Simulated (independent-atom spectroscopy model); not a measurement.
Simulated survey. Each area is atoms × Dirac-Hartree-Slater cross section × dipole angular factor (unpolarised light) × TPP-2M mean free path, with flat transmission and tabulated elemental binding energies, so there are no chemical shifts. The TPP-2M gap parameter is set to 0, which shortens the paths if the solid is an insulator. The tabulated P 2p energy lies about 5 eV above that of elemental phosphorus, near the values of phosphates. At this photon energy non-dipole terms are ignored and TPP-2M is extrapolated. Listed are full shells bound by more than 14 eV, with kinetic energy above 150 eV and area above 1 % of the strongest (a doublet is listed only if both partners pass the cuts on binding and kinetic energy, and then whole if its stronger partner passes 1 %); Auger lines and the 2s levels of N, O and F are left out, and shallow levels are bands in real solids. Conditions: photon energy 9251.7 eV, 54.7° between source and analyser; density 4.535 g/cm³.

Problem. Every element of the compound shows at least one peak. Which elements are present, and in what ratio?

```tsv
binding energy (eV)	relative intensity
20.1	1.9
21.6	1.1
38.9	3.1
134.2	1.5
136.0	1.1
189.3	3.3
270.0	15.7
280.3	8.8
358.7	20.5
532.0	14.5
1940.0	89.3
2007.0	50.0
2145.5	40.6
2216.0	100.0
```

In this model the signal per atom, relative to the largest, is 1.00 for the peak at 2216.0, 0.609 for the peak at 2145.5, 0.0544 for the peak at 532.0.

Solution. Sr₃P₂O₈. Assignments: 20.1 Sr 4p3/2, 21.6 Sr 4p1/2, 38.9 Sr 4s, 134.2 Sr 3d5/2, 136.0 Sr 3d3/2, 189.3 P 2s, 270.0 Sr 3p3/2, 280.3 Sr 3p1/2, 358.7 Sr 3s, 532.0 O 1s, 1940.0 Sr 2p3/2, 2007.0 Sr 2p1/2, 2145.5 P 1s, 2216.0 Sr 2s. Intensity over signal per atom gives Sr 100.0/1.00 ≈ 100, P 40.6/0.609 ≈ 67, O 14.5/0.0544 ≈ 270, in the ratio 3 : 2 : 8.
